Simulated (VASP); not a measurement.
# AlHO2: single point with PBE

The system is AlHO2.

```xyz
16
Lattice="2.8315 -4.2221 0.0000 2.8315 4.2221 0.0000 -2.8315 0.0000 4.7128" Properties=species:S:1:pos:R:3 pbc="T T T"
Al    2.8239   -1.1062    0.0592
Al    2.8227    3.2656   -0.0062
Al    1.3960    1.0384    2.3511
Al    1.3893   -3.1949    2.4234
H     2.8851   -1.1910    2.2615
H     0.0474   -1.2591    2.4471
H     1.3854    1.0819    4.4526
H    -1.3128    1.0706    4.5715
O     0.0164    2.0912    3.1014
O    -0.0244   -2.1612    3.1317
O     1.4597    2.0553    0.7090
O     1.3937   -2.1577    0.7812
O     0.0030    0.0327    1.6475
O     2.8391   -0.0202    1.6071
O    -1.4104   -0.0528    3.9349
O     1.3984   -0.0506    4.0235
```

```
Program             : VASP 6.6.1
Task                : single point
Functional          : PBE
Potentials or basis : VASP PAW PBE potentials, release 64 (Al, H, O)
Cutoff              : 520 eV
k mesh              : 2 × 2 × 2, shifted
Occupations         : fermi-dirac, width 0.02 eV
Spin                : no spin polarisation
```

```yaml
Pressure: 0.4 GPa
Largest_force: 2.532 eV/Å
Band_gap_on_the_k_mesh: 7.55 eV, indirect (least direct gap 7.60 eV)
```

Forces in eV/Å, atoms in the order of the input:
```
Al  -0.385 -0.013  0.502
Al   0.659 -1.393  1.508
Al  -0.255 -1.004 -1.298
Al   0.973 -0.637 -2.250
H   -0.354  0.479  1.001
H   -0.331 -0.096  0.319
H   -0.143 -1.262  2.032
H   -0.322 -0.175  1.400
O   -0.084  1.354 -0.998
O    0.298  1.470 -1.115
O   -0.147 -0.443 -1.196
O    0.126  0.469 -1.700
O    0.013 -1.367  0.233
O   -0.131 -1.288  1.145
O    0.307  1.493  1.137
O   -0.224  2.413 -0.722
```

Stress tensor (GPa, compression positive):
```
 8.76 -0.31  0.71
-0.31 -6.84  0.24
 0.71  0.24 -0.72
```

Levels at points of the mesh, in eV from the valence-band top:
| k point | band 30 | band 31 | band 32 | band 33 | band 34 | band 35 |
| --- | --- | --- | --- | --- | --- | --- |
| (0.25, 0.25, 0.25) | -0.48 | -0.28 | -0.05 | 8.95 | 9.22 | 9.47 |

It took 21 s on 1 thread of Intel(R) Xeon(R) 6975P-C (Granite Rapids), on a shared host, peak memory 0.23 GiB.

Caveat: the k mesh is coarse (spacing up to 0.75 Å⁻¹), so the values aren't converged; forces of over 1 eV/Å show positions far from the minimum, so gaps and moduli don't describe the material at rest. As with any semilocal functional, this PBE gap is likely too small.
